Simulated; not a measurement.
ZrS2 (P-3m1), random displacements

Computed with DFT PBE, scalar-relativistic, plane waves, PAW. Settings: plane waves to 420 eV, k-mesh 6×6×6 (Γ-centred), Gaussian smearing 0.05 eV. No spin polarisation. Energies are free energies at this smearing, counted from the undisturbed cell; pressure is positive in compression.

Reference structure (as given, not relaxed at this level):

```xyz
12
Lattice="1.8150 3.1437 -5.8500 1.8150 3.1437 5.8500 3.6300 -6.2873 0.0000" Properties=species:S:1:pos:R:3 pbc="T T T"
Zr    1.8150   -3.1437    0.0000
Zr    0.0000    0.0000    0.0000
Zr    3.6300    0.0000    0.0000
Zr    1.8150    3.1437    0.0000
S     1.8150   -1.0479    1.4578
S     3.6300   -4.1916    1.4578
S     3.6300    2.0958    1.4578
S     5.4450   -1.0479    1.4578
S     5.4450    1.0479   -1.4578
S     3.6300    4.1916   -1.4578
S     3.6300   -2.0958   -1.4578
S     1.8150    1.0479   -1.4578
```

The cell holds layers and no dispersion correction was added, so their binding is poorly described.

The atoms are displaced (Å, in the unstrained cell):

```csv
atom,ux,uy,uz
Zr1,0.013,0.076,0.122
Zr2,0.019,-0.064,-0.084
Zr3,0.019,-0.007,-0.034
Zr4,0.017,0.073,-0.108
S5,0.048,-0.061,0.007
S6,-0.022,-0.115,0.021
S7,0.020,0.061,0.018
S8,-0.086,0.017,-0.006
S9,-0.037,0.063,0.014
S10,-0.062,0.028,0.024
S11,0.083,-0.044,-0.067
S12,-0.012,-0.027,0.093
```

Strain (Voigt, engineering shear): (0.0028, 0.0119, -0.0080, 0.0123, -0.0063, 0.0085).

Task: What are the energy change, the stress and the forces?

Result: ΔE = 42.9 meV/atom; stress (xx, yy, zz, yz, xz, xy; compression positive) (3.85, 2.69, 3.58, -0.50, 0.62, -0.26) GPa; gap on the mesh 0.86 eV.
| atom | Fx (eV/Å) | Fy | Fz |
| --- | --- | --- | --- |
| Zr1 | 0.42 | -1.60 | -0.39 |
| Zr2 | -0.77 | 1.26 | 0.94 |
| Zr3 | 0.54 | 0.37 | 0.05 |
| Zr4 | -0.51 | -0.82 | 1.61 |
| S5 | -0.22 | 0.75 | 0.39 |
| S6 | 0.21 | 0.38 | -0.41 |
| S7 | -0.20 | -0.43 | -0.22 |
| S8 | 0.63 | -0.45 | 0.08 |
| S9 | 0.13 | -0.11 | -0.06 |
| S10 | 0.82 | -0.21 | -1.00 |
| S11 | -0.98 | 0.57 | 0.04 |
| S12 | -0.08 | 0.31 | -1.03 |

Cost: 1 run of about 2.4 core-minutes, on Arm Neoverse V2 (shared hosts).